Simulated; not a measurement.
# VPbO3: relaxing cell and atoms, part 2 of 2

The start is VPbO3, a database entry, slightly rescaled. Where does it settle when we relax cell and atoms, and what is it like there?

DFT, r2SCAN, with U_eff = 3.05 eV on V d, collinear spin, plane waves, PAW. Relaxing cell and atoms.

## (3) The log goes on

Output, continued:

```text
SCF iter   2: F=-33088.010803 eV  HF=-33088.008347 eV  |F-HF|=2.46e-3  |Δ(HF+E_count)|=   1.75e-1  Δρ=1.89e-3 (↑1.89e-3 ↓1.88e-3)  dr2=5.10e-3  dr2_τ=3.36e-4  dr2_m=1.61e-3  M=0.000 μB ∫|m|=2.629 μB  β_m=0.36  ethr=4.56e-5  ⟨swp⟩=2.0  Hψ=5140  notcnv=0
SCF iter   3: F=-33088.011228 eV  HF=-33088.010228 eV  |F-HF|=1.00e-3  |Δ(HF+E_count)|=   1.88e-3  Δρ=1.15e-3 (↑1.15e-3 ↓1.14e-3)  dr2=2.16e-3  dr2_τ=8.72e-5  dr2_m=5.75e-4  M=0.000 μB ∫|m|=2.625 μB  β_m=0.56  ethr=5.67e-6  ⟨swp⟩=1.0  Hψ=2852  notcnv=0
SCF iter   4: F=-33088.011578 eV  HF=-33088.011585 eV  |F-HF|=7.25e-6  |Δ(HF+E_count)|=   1.36e-3  Δρ=2.07e-4 (↑2.07e-4 ↓1.98e-4)  dr2=1.47e-4  dr2_τ=6.82e-6  dr2_m=7.44e-6  M=-0.000 μB ∫|m|=2.617 μB  β_m=0.54  ethr=2.40e-6  ⟨swp⟩=2.0  Hψ=4916  notcnv=0
SCF iter   5: F=-33088.011620 eV  HF=-33088.011600 eV  |F-HF|=1.99e-5  |Δ(HF+E_count)|=   1.48e-5  Δρ=9.70e-5 (↑9.08e-5 ↓9.70e-5)  dr2=2.23e-5  dr2_τ=6.57e-7  dr2_m=4.39e-6  M=-0.000 μB ∫|m|=2.615 μB  β_m=0.77  ethr=1.64e-7  ⟨swp⟩=2.0  Hψ=3538  notcnv=0
SCF iter   6: F=-33088.011624 eV  HF=-33088.011627 eV  |F-HF|=2.86e-6  |Δ(HF+E_count)|=   2.74e-5  Δρ=6.05e-5 (↑6.05e-5 ↓2.60e-5)  dr2=6.74e-6  dr2_τ=1.93e-7  dr2_m=1.35e-6  M=-0.000 μB ∫|m|=2.612 μB  β_m=0.84  ethr=2.48e-8  ⟨swp⟩=2.0  Hψ=4323  notcnv=0
SCF iter   7: F=-33088.011621 eV  HF=-33088.011630 eV  |F-HF|=9.40e-6  |Δ(HF+E_count)|=   3.26e-6  Δρ=5.72e-5 (↑2.96e-5 ↓5.72e-5)  dr2=1.09e-5  dr2_τ=2.09e-7  dr2_m=3.71e-7  M=-0.000 μB ∫|m|=2.610 μB  β_m=0.69  ethr=7.49e-9  ⟨swp⟩=2.0  Hψ=4623  notcnv=0
iter 8 did not close the SCF: its close was put off for a magnetic moment that had not settled (scf_convergence_deferred on its scf_iter line)
SCF iter   8: F=-33088.011629 eV  HF=-33088.011629 eV  |F-HF|=5.66e-8  |Δ(HF+E_count)|=   1.10e-6  Δρ=1.73e-5 (↑1.73e-5 ↓1.17e-5)  dr2=3.32e-7  dr2_τ=1.74e-8  dr2_m=1.59e-7  M=-0.000 μB ∫|m|=2.610 μB  β_m=0.84  ethr=1.11e-9  ⟨swp⟩=8.2  Hψ=18078  notcnv=0
SCF iter   9: F=-33088.011629 eV  HF=-33088.011630 eV  |F-HF|=2.66e-7  |Δ(HF+E_count)|=   3.98e-7  Δρ=1.08e-5 (↑9.63e-6 ↓1.08e-5)  dr2=3.67e-7  dr2_τ=1.13e-8  dr2_m=4.52e-8  M=-0.000 μB ∫|m|=2.609 μB  ethr=3.69e-10  ⟨swp⟩=7.7  Hψ=17281  notcnv=0
SCF 4 converged in 9 iterations: F = -33088.011629 eV  dr2 = 3.67e-7
relax step   3: F+E_penalty+E_count = -33088.01162943 eV  Δ(F+E_penalty+E_count) = -2.646e-2 eV  max|allowed force component| = 3.190e-1 eV/Å  Δτ_max = 0.0563 Å  P = +0.356 GPa  Ω = 136.455 Å³  energy of the carried Pulay correction = +2.078e-3 eV  (9 SCF iters, dr2 threshold 1.00e-6 eV, accepted)
[... 1 line left out ...]
relax step   4: F+E_penalty+E_count = -33088.01434640 eV  Δ(F+E_penalty+E_count) = -2.717e-3 eV  max|allowed force component| = 1.217e-1 eV/Å  Δτ_max = 0.0054 Å  P = +0.082 GPa  Ω = 136.777 Å³  energy of the carried Pulay correction = +1.926e-3 eV  (6 SCF iters, dr2 threshold 1.00e-6 eV, accepted)
[... 1 line left out ...]
relax step   5: F+E_penalty+E_count = -33088.01527135 eV  Δ(F+E_penalty+E_count) = -9.249e-4 eV  max|allowed force component| = 9.523e-2 eV/Å  Δτ_max = 0.0060 Å  P = +0.010 GPa  Ω = 137.187 Å³  energy of the carried Pulay correction = +1.731e-3 eV  (6 SCF iters, dr2 threshold 9.26e-7 eV, accepted)
[... 1 line left out ...]
relax step   6: F+E_penalty+E_count = -33088.01570347 eV  Δ(F+E_penalty+E_count) = -4.321e-4 eV  max|allowed force component| = 1.213e-2 eV/Å  Δτ_max = 0.0071 Å  P = -0.003 GPa  Ω = 137.591 Å³  energy of the carried Pulay correction = +1.540e-3 eV  (7 SCF iters, dr2 threshold 5.67e-7 eV, accepted)
[... 1 line left out ...]
relax step   7: F+E_penalty+E_count = -33088.01574664 eV  Δ(F+E_penalty+E_count) = -4.317e-5 eV  max|allowed force component| = 5.388e-3 eV/Å  Δτ_max = 0.0021 Å  P = -0.001 GPa  Ω = 137.600 Å³  energy of the carried Pulay correction = +1.536e-3 eV  (10 SCF iters, dr2 threshold 9.19e-9 eV, accepted)
[... 12 lines left out ...]
relax step   8: F+E_penalty+E_count = -33088.01421872 eV  Δ(F+E_penalty+E_count) = +1.528e-3 eV  max|allowed force component| = 5.244e-3 eV/Å  Δτ_max = 0.0000 Å  P = +0.009 GPa  Ω = 137.600 Å³  stress off target by 3.37e-2 GPa  SCF on the basis re-selected at this cell (its energy is not comparable with the rows above)  (7 SCF iters)
basis re-selected at this cell: Δ(F+E_penalty+E_count) = +1.528e-3 eV, ΔP = +0.009 GPa vs the last step (what re-selecting the basis moved, of the pressure what is left beyond the Pulay correction that the steps carried, after the strain that the cell walked since its last selection, with what the two solves' SCF thresholds leave and, on support functions, any second-order correction that the steps lacked; it is no measure of the basis error at this ecutwfc). This SCF's stress stands 3.37e-2 GPa from its target on what of the cell is left free (relax.cell.stress_tol is 5.00e-2 GPa) and its largest allowed force component is 5.24e-3 eV/Å (relax.f_tol is 1.00e-2 eV/Å): within both
WARN: the relaxation ended near the 8 symmetry operations of its rattled start. A stable structure does so, and so can a saddle point along a move or strain that wasn't checked. `relax.random_displacement` or `relax.escape_saddle: true` tries the moves, and a distorted `crystal.lattice` a strain
SCF converged after 7 iterations
Magnetization: -0.0000 μB (45.0000 up, 45.0000 down)
Absolute magnetization: 2.6197 μB (∫|ρ↑−ρ↓|, with the PAW one-centre terms)
Spin contamination: 1.0331 ħ² per cell (⟨S²⟩ above its minimum at these occupations)
Per-site moments (μB) at R_I (Å): [(4.384837383240611e-7, 0.9872092373695895), (-1.3561767874314207e-7, 0.9872725960120903), (-0.7522827260153692, 0.6806669335034025), (0.7522774351714652, 0.6806649123568905), (-0.1033073066743041, 0.6806649123568905), (0.10330965076218769, 0.6806669335034025), (0.005879393082098722, 0.8219179568140289), (-0.005880620640589964, 0.8219339476654318), (-3.298944330764862e-7, 0.8206567565560179), (1.9411250395681497e-6, 0.8206704036024784)]
Free energy (F): -33088.014219 eV
Harris-Foulkes:  -33088.014219 eV  (|F-HF|=2.91e-11)
Internal energy: -33088.014204 eV  (E = F + TS)
E sigma→0 (E₀):  -33088.014211 eV
Entropy (-TS):   -0.000015 eV (-0.001 meV/atom)
Fermi energy:    10.012010 eV
--- Per-component energies (eV) ---
  E_band       = -633.242140
  E_kinetic    = 2299.960683
  E_local      = -6772.410649  (includes V_loc(G=0)·N_el)
  E_nonlocal   = 889.892830
  E_hartree    = 2728.441948
  E_xc         = -1111.989855
  E_vxc        = -1294.097593  (∫ρ·V_xc dr)
  E_hubbard    = 4.878047  (on-site DFT+U / exact-exchange correction)
  E_vhub       = 0.181082  (the Hubbard potential's part of the band-sum identity)
  E_paw        = -24060.481621  (= ΣΔE_a)
  E_vpaw       = -1300.016847  (= ΣTr[D̂ρ^β])
  E_aug_tail   = 0.006491  (compensation charges beyond the density's cutoff)
  E_vtau       = 86.357802  (kinetic-family band-sum trace: ∫τ·v_τ [+ j·A + Jᵃ·Aᵃ] dr)
  E_ewald      = -7067.519877
  E_core_change = 1.207798  (= ΣΔE_core)
  E_smearing   = -0.000015  (= −TS)
  E_closure    = -0.000000  (closes the sum)
  Σ components = -33088.014219   (vs F -33088.014219, Δ=0.00e0)
--- Forces (eV/Å), atoms counted from 1 ---
  atom   1  Pb     0.00000780     0.00014508    -0.00002647
  atom   2  Pb    -0.00005015     0.00012049    -0.00000034
  atom   3  V     -0.00137655     0.00026878    -0.00042818
  atom   4  V      0.00109657     0.00011848    -0.00024748
  atom   5  O      0.00054073    -0.00005268    -0.00008831
  atom   6  O     -0.00063195     0.00086353     0.00012352
  atom   7  O      0.00124989    -0.00040958     0.00524341
  atom   8  O     -0.00106490    -0.00046451     0.00513803
  atom   9  O     -0.00004747    -0.00057299    -0.00507656
  atom  10  O      0.00026931    -0.00002471    -0.00464700
  max |Σ_I F_I| component: 9.39e-6 eV/Å
--- Stress (GPa, compression-positive) ---
       -0.018268      -0.005504      -0.000260
       -0.005504       0.033120       0.000797
       -0.000259       0.000794       0.011529
  P = ⅓ Tr σ = 0.0088 GPa (0.088 kbar)
--- Band table (eV; the first three rows and the last of 46) ---
  k-point 0 ↑: bands = ["-58.9915", "-57.6896", "-32.0721", "-31.5734", "-31.5589", "-31.4316", "-29.8901", "-29.8689", "-10.5313", "-9.8641", "-9.6332", "-9.5297", "-9.4674", "-9.2576", "-7.0707", "-7.0352", "-7.0313", "-7.0299", "-7.0275", "-7.0197", "-7.0161", "-6.8763", "-6.7930", "-6.6492", "1.4763", "2.0160", "3.5321", "4.4513", "4.4607", "4.6882", "4.9141", "5.0573", "5.1229", "5.2065", "5.4605", "5.4656", "5.8876", "6.1866", "6.1869", "6.4717", "6.9669", "7.4698", "7.4729", "7.8245", "8.0171", "11.8051", "12.1897", "12.7994", "12.8374", "13.0064", "13.0603", "13.1199", "13.2086", "13.7784", "14.5835", "14.6787", "15.1169", "16.2310"]
[... 3 lines left out ...]
Occupation matrices written to <dir>
--- Relaxed structure (7 steps of the walk, 7 accepted, 1 SCFs on fresh bases) ---
  F+E_penalty+E_count = -33088.01421872 eV   max|allowed force component| = 5.244e-3 eV/Å   (the final SCF, on the basis selected at the relaxed cell)
  cell:  # Å, volume = 137.5999 Å³
    - [3.7934631874809557, 6.906405433992533e-5, 4.7757086524985715]
    - [0.0001065403068213509, 3.7976670390621985, -3.065299531949387e-5]
    - [3.793437683452255, 0.00014401655930277647, -4.7756877919583465]
  atoms:
    - { symbol: Pb, position: [-0.0016556875951972267, 0.0009374728866283561, 0.0014348228362330638] }
    - { symbol: Pb, position: [0.498371078815832, 0.0009460262181557057, 0.5014107298382183] }
    - { symbol: V, position: [0.03232061117227278, 0.5009273255954264, 0.4674930188415425] }
    - { symbol: V, position: [0.5322903738696981, 0.5009462947897116, 0.9674634762384287] }
    - { symbol: O, position: [0.35949462720478204, 0.5009463720724852, 0.14018720259825457] }
    - { symbol: O, position: [0.8595990935929754, 0.5008634605149418, 0.6402919972409884] }
    - { symbol: O, position: [0.09553913606752462, 0.0009455563756894592, 0.4042359896528057] }
    - { symbol: O, position: [0.5955444947863743, 0.0009553523298820665, 0.9042381863938316] }
    - { symbol: O, position: [0.34519916122247096, 0.5009598556114058, 0.6545823092709017] }
    - { symbol: O, position: [0.8451386605183944, 0.5009405638200306, 0.1546383538364442] }
--- Löwdin populations: 10 sites ---
  site symbol       q [e]    m [muB]
     0     Pb     13.0495     0.0000
     1     Pb     13.0495    -0.0000
     2      V     11.4903    -1.1136
     3      V     11.4903     1.1136
     4      O      6.6113    -0.1395
     5      O      6.6113     0.1395
     6      O      6.8353     0.0065
     7      O      6.8353    -0.0066
     8      O      6.8341    -0.0000
     9      O      6.8341     0.0000
  spilling = 0.003989 (of n_electrons = 90.000000)
```

Run time: 10 min. Hardware: 2 threads of Arm Neoverse V2, shared host; peak memory 0.99 GiB.

The steps of the relaxation:

| step | energy from step 1 (eV/cell) | largest force component (eV/Å) | pressure (GPa) | volume (Å³) |
| --- | --- | --- | --- | --- |
| 1 | 0.0000 | 1.6106 | -6.08 | 140.90 |
| 2 | -0.1255 | 0.7373 | -0.61 | 134.62 |
| 3 | -0.1520 | 0.3190 | 0.36 | 136.46 |
| 4 | -0.1547 | 0.1217 | 0.08 | 136.78 |
| 5 | -0.1556 | 0.0952 | 0.01 | 137.19 |
| 6 | -0.1560 | 0.0121 | 0.00 | 137.59 |
| 7 | -0.1561 | 0.0054 | 0.00 | 137.60 |
| 8 | -0.1546 | 0.0052 | 0.01 | 137.60 |

Step 1 is the start, which the program shook by about 0.01 Å to leave a possible saddle point. Step 8 repeats the geometry before on a plane-wave basis chosen anew for that cell, so the energy can jump there without any move; the table keeps such jumps.

| input's cell | before | after | change |
| --- | --- | --- | --- |
| a (Å) | 6.101 | 6.099 | -0.0 % |
| b (Å) | 3.862 | 3.798 | -1.7 % |
| c (Å) | 6.101 | 6.099 | -0.0 % |
| β (°) | 101.44 | 103.08 | +1.64° |
| volume (Å³/atom) | 14.09 | 13.76 | -2.3 % |

The largest move, 0.05 Å, apart from the change of the cell, is shared by several atoms, O5 among them.

## (4) Density of states

Counts of states in windows (eV from the Fermi level; tetrahedra), total and projected:

| from | to | total | up | down | O p | Pb s | Pb p | V d |
| --- | --- | --- | --- | --- | --- | --- | --- | --- |
| -9.0 | -8.0 | 4.00 | 2.00 | 2.00 | 1.36 | 2.23 | 0.06 | 0.20 |
| -8.0 | -7.0 | 0.00 | 0.00 | 0.00 | 0.00 | 0.00 | 0.00 | 0.00 |
| -7.0 | -6.0 | 3.09 | 1.54 | 1.54 | 2.20 | 0.02 | 0.27 | 0.44 |
| -6.0 | -5.0 | 9.29 | 4.64 | 4.64 | 6.57 | 0.07 | 0.58 | 1.79 |
| -5.0 | -4.0 | 9.57 | 4.79 | 4.79 | 7.31 | 0.15 | 0.25 | 1.54 |
| -4.0 | -3.0 | 7.86 | 3.94 | 3.94 | 6.49 | 0.29 | 0.17 | 0.68 |
| -3.0 | -2.0 | 4.88 | 2.44 | 2.44 | 3.68 | 0.45 | 0.25 | 0.39 |
| -2.0 | -1.0 | 3.31 | 1.66 | 1.65 | 1.82 | 0.37 | 0.28 | 0.80 |
| -1.0 | 0.0 | 0.00 | 0.00 | 0.00 | 0.00 | 0.00 | 0.00 | 0.00 |
| 0.0 | 1.0 | 0.00 | 0.00 | 0.00 | 0.00 | 0.00 | 0.00 | 0.00 |
| 1.0 | 2.0 | 4.24 | 2.12 | 2.12 | 0.74 | 0.01 | 0.18 | 3.12 |
| 2.0 | 3.0 | 5.93 | 2.96 | 2.96 | 1.11 | 0.01 | 0.34 | 4.10 |
| 3.0 | 4.0 | 6.97 | 3.49 | 3.49 | 1.09 | 0.03 | 1.00 | 4.36 |

On the mesh the valence top lies at -1.16 eV and the conduction bottom at 1.13 eV on this scale.

## (5) Who holds the electrons, and the spin

Gathered by element (positive charge: electrons given up): Löwdin charges also hold the electrons that the projection spills.

| element | atoms | Löwdin charge (e) | sphere moment, size (μB) |
| --- | --- | --- | --- |
| Pb | 2 | +0.95 | 0.00 |
| V | 2 | +1.51 | 0.75 |
| O | 6 | -0.83 to -0.61 | 0.00 to 0.10 |

Löwdin charges rest on a small set of atomic orbitals that misses 0.4 % of the electrons, so they need not add up to the cell's charge and can differ from Bader's even in sign.

Eigenvalues of the corrected shells' occupation matrices:

| atom | shell | spin | eigenvalues |
| --- | --- | --- | --- |
| V3 | d | up | 0.08 0.20 0.20 0.23 0.29 |
| V3 | d | down | 0.24 0.26 0.27 0.36 0.99 |
| V4 | d | up | 0.24 0.26 0.27 0.36 0.99 |
| V4 | d | down | 0.08 0.20 0.20 0.23 0.29 |

The main site moments: V3 down, V4 up.

## (6) Fields in real space

Maps in the plane spanned by a and c at height 0.501 along b (axes of the input's cell), one cell: a runs left to right (18 points from zero), c bottom to top (18 points), 103° apart. Near the nuclei they are pseudo-fields.

Valence density. Ten steps from '0' (0.03 e/Å³) to '9' (13.90 e/Å³), finer at the low end (step k begins (100^(k/10) - 1)/99 of the way up):
```
000001237997311100
000000136875100000
000001223431000111
100012444210001333
310125775210013665
321247885210136886
433247874200136886
676345542100135665
998422221000013346
997311100000001237
875100000000000136
431000111000001223
210001333100012444
210013665310125775
210136886311247885
200136886433247874
100135665676345542
000013346998422221
```

Spin density, at every second point. Values in e/Å³, 9 rows by 9 columns:
```
 0.00  0.00  0.00  0.00  0.07  0.12  0.01  0.00  0.00
 0.00  0.00  0.00  0.00  0.01  0.01  0.00  0.00  0.01
 0.00  0.00  0.00  0.00  0.00  0.00  0.00  0.05  0.17
-0.04 -0.07 -0.01  0.00  0.00  0.00  0.00  0.03  0.04
-1.26 -0.12 -0.01  0.00  0.00  0.00  0.00  0.00 -0.01
 0.00 -0.01  0.00  0.00  0.00  0.00  0.00  0.00  0.00
 0.00  0.00  0.00 -0.05 -0.03  0.00  0.00  0.00  0.01
 0.00  0.00 -0.01 -0.17 -0.04  0.01  0.00 -0.01  0.00
 0.00  0.00  0.00  0.00  0.04  1.26  0.00  0.00  0.00
```

Atoms within 0.2 Å of the plane, in fractions of a and c: V at (0.03, 0.47), V at (0.53, 0.97), O at (0.36, 0.14), O at (0.86, 0.64), O at (0.35, 0.65), O at (0.85, 0.15).

At the density minimum on some short contacts:

| contact | length (Å) | minimum at (fraction) | density (e/Å³) | ELF |
| --- | --- | --- | --- | --- |
| V4–O5 | 1.650 | deep in a PAW sphere | – | – |
| Pb1–O7 | 2.393 | 0.53 | 0.375 | 0.17 |

```
fraction  V4–O5  Pb1–O7
     0.2   10.4    4.86
     0.3    5.7    2.13
     0.4   2.68   0.756
     0.5   1.65   0.387
     0.6   2.02   0.488
     0.7   3.49    1.17
     0.8    5.6    3.42
```

(Smooth valence density in e/Å³ at fractions of each contact.)

## (7) Outcome

The summary covers parts 1 to 2.

| quantity | value |
| --- | --- |
| moves | 6 |
| energy gained | 15.6 meV/atom |
| largest move | 0.05 Å (O) |
| space group (0.01 Å), before / after | P4mm / P4mm |
| cell | a = 6.099 Å, b = 3.798 Å, c = 6.099 Å, α = 90.00°, β = 103.08°, γ = 90.00° |
| volume | 13.76 Å³/atom (-2.3 %) |
| pressure at the end | 0.01 GPa |
| gap (mesh) | 2.29 eV, indirect |
| least direct gap | 2.35 eV |
| net moment | 0.00 μB per cell |
| largest moment | 0.75 μB on V (sphere) |

**Reading.** The volume shrank by 2.3 %, and the largest move of an atom is 0.05 Å apart from the change of the cell; the energy fell by 15.6 meV per atom. The levels show a gap of 2.29 eV, with the least direct gap at 2.35 eV; within 0.7 eV of the edges the states project mainly on O p (46 %) and V d (33 %) below and V d (75 %) and O p (17 %) above. At the density minimum between Pb and O (2.39 Å) the ELF is 0.17 and the density 0.38 e/Å³, a closed-shell (ionic or weak) contact. The moments, up to 0.75 μB on V, are compensated: the net moment is 0.00 μB per cell against 2.62 μB of absolute spin density.

Against the measured lattice constant a of VPbO3, 3.8001 Å (powder; quoted in “Frustrated spin-1/2 square lattice in the layered perovskite PbVO(3)”, 2008, arxiv:0801.1434), the calculated 3.796 Å is off by -0.1 %. The calculation has no thermal expansion or zero-point motion, which count for tenths of a per cent.

Caveats: the program displaced the start to leave a saddle point; one start, so the state may not be the lowest.
